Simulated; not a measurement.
A plane-wave DFT run (scalar-relativistic PAW potentials unless the input names others): input and command.

```yaml
crystal:
  lattice:
    - [-4.4266922703, 0.0, 0.0]
    - [0.0, 0.0, -4.8089842275]
    - [0.0, -8.8533845406, 0.0]
  atoms:
    - { symbol: C, position: [0.5, 0.5, 0.25] }
    - { symbol: C, position: [0.5, 0.5, 0.75] }
    - { symbol: C, position: [0.0, 0.0, 0.5] }
    - { symbol: C, position: [0.0, 0.0, 0.0] }
    - { symbol: O, position: [0.6867475125, 0.5, 0.1566262438] }
    - { symbol: O, position: [0.6867475125, 0.5, 0.6566262438] }
    - { symbol: O, position: [0.3132524875, 0.5, 0.3433737562] }
    - { symbol: O, position: [0.3132524875, 0.5, 0.8433737562] }
    - { symbol: O, position: [0.8132524875, 0.0, 0.4066262438] }
    - { symbol: O, position: [0.8132524875, 0.0, 0.9066262438] }
    - { symbol: O, position: [0.1867475125, 0.0, 0.0933737562] }
    - { symbol: O, position: [0.1867475125, 0.0, 0.5933737562] }
basis:
  ecutwfc: 420
kpoints:
  mp_grid: { grid: [6, 6, 4] }
hamiltonian:
  xc: pbe
  dispersion: d3bj
scf:
  occupations: { method: fermi_dirac, width: 0.3 }
  n_extra_bands: 0
  max_iter: 75
output:
  forces: true
  eigenvalues: true
  stress: true
```

```bash
dft run input.yaml --threads 2 --pin off --max-ram 5120MiB --backend cpu --events-out ev --progress --plain --runs-dir out
```

Problem. What will the program do with this input?

Solution. The program refuses it, because of too few bands (scf.n_extra_bands: not typed → 0). Also changed, but not at fault: scf.occupations: {"method": "gaussian", "width": 0.05} → {"method": "fermi_dirac", "width": 0.3}. With the sound run's settings it is accepted.

Abridged log:
```
Error: inconsistent input (scf.n_extra_bands, scf.occupations.method): n_bands = 32 leaves no empty band above the 32 bands per channel that the deck's 64 electrons occupy, and the occupations search for the Fermi level (a smearing at a finite width, or tetrahedra): a level found among occupied bands alone can fill a metal as an insulator; raise scf.n_extra_bands until at least 33 bands are solved (omitted, it auto-derives to 48) (see scf.n_extra_bands in the input reference)
```